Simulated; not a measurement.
# H4SO5: ¹⁷O NMR of the central transition

Cell: a Materials Project structure (computed, not necessarily an observed phase), its atoms then relaxed with PBE in this cell.

Space group P2_1/c (No. 14); a = 7.0994, b = 6.9426, c = 8.0186 Å, β = 107.33°.

```csv
site,Wyckoff,site symmetry,x,y,z
H1,4e,1,0.7719,0.3352,0.7040
H5,4e,1,0.2763,0.8825,0.2245
H7,4e,1,0.5921,0.1962,0.5815
H11,4e,1,0.8986,0.8186,0.3907
S,4e,1,0.7496,0.6545,0.5399
O21,4e,1,0.6595,0.5114,0.4055
O22,4e,1,0.9387,0.7583,0.0042
O25,4e,1,0.7310,0.3026,0.1710
O31,4e,1,0.6153,0.8146,0.5426
O35,4e,1,0.8312,0.5618,0.7141
```

One atom of each set is listed.

All values are calculated (DFT, PBE, plane waves and PAW, scalar-relativistic, 420 eV cutoff, Γ-centred 4×4×3 k-points, Fermi–Dirac smearing 0.02 eV), not measured.

¹⁷O has I = 5/2 and Q = -25.58 mb (Pyykkö 2018); at 23.5 T its Larmor frequency is ν₀ = 135.7 MHz. Only the quadrupole interaction is simulated: positions count from each site's isotropic chemical shift, and J coupling is left out, as are shift anisotropy and dipolar coupling, which fast spinning averages.

Question: What does the ¹⁷O spectrum (fast magic-angle spinning) show for each site?

Answer: 

| site | first shell | C_Q (MHz) | η | P_Q (MHz) | δ_QIS (ppm) | breadth (kHz) |
| --- | --- | --- | --- | --- | --- | --- |
| O21 | 1 S at 1.47 Å; also 1 H at 1.54 Å | -8.39 | 0.13 | 8.41 | -23.0 | 6.95 |
| O22 | 1 H at 1.02 Å, 1 S at 1.57 Å, angle 110° | -8.99 | 0.89 | 10.1 | -33.2 | 10.1 |
| O25 | 3 H at 1.01–1.03 Å | 7.99 | 0.12 | 8.01 | -20.9 | 6.31 |
| O31 | 1 S at 1.47 Å; also 1 H at 1.51 Å | -8.18 | 0.11 | 8.19 | -21.9 | 6.57 |
| O35 | 1 S at 1.49 Å; also 2 H at 1.59–1.62 Å | -8.42 | 0.27 | 8.53 | -23.7 | 7.34 |

δ_QIS = −(ν_Q²/30ν₀²)[I(I+1) − 3/4](1 + η²/3) × 10⁶ ppm with ν_Q = 3|C_Q|/[2I(2I−1)]; it falls as 1/B₀² in ppm, and the breadth as 1/B₀ in kHz.

At O21, O31 and O35 V_zz points along its bond to S (within 5°) in each case. At O25 V_zz stands upright on the plane through its three neighbours (within 2°).

The relaxation (8 steps) took 8.1 min of wall time (8.1 min of CPU time) and 1.1 GiB at its peak, on 1 thread of Arm Neoverse V1 (aarch64; 8 cores open to the job, memory cap 3.0 GiB, no GPU), a shared host with a load of 0.9 a core.
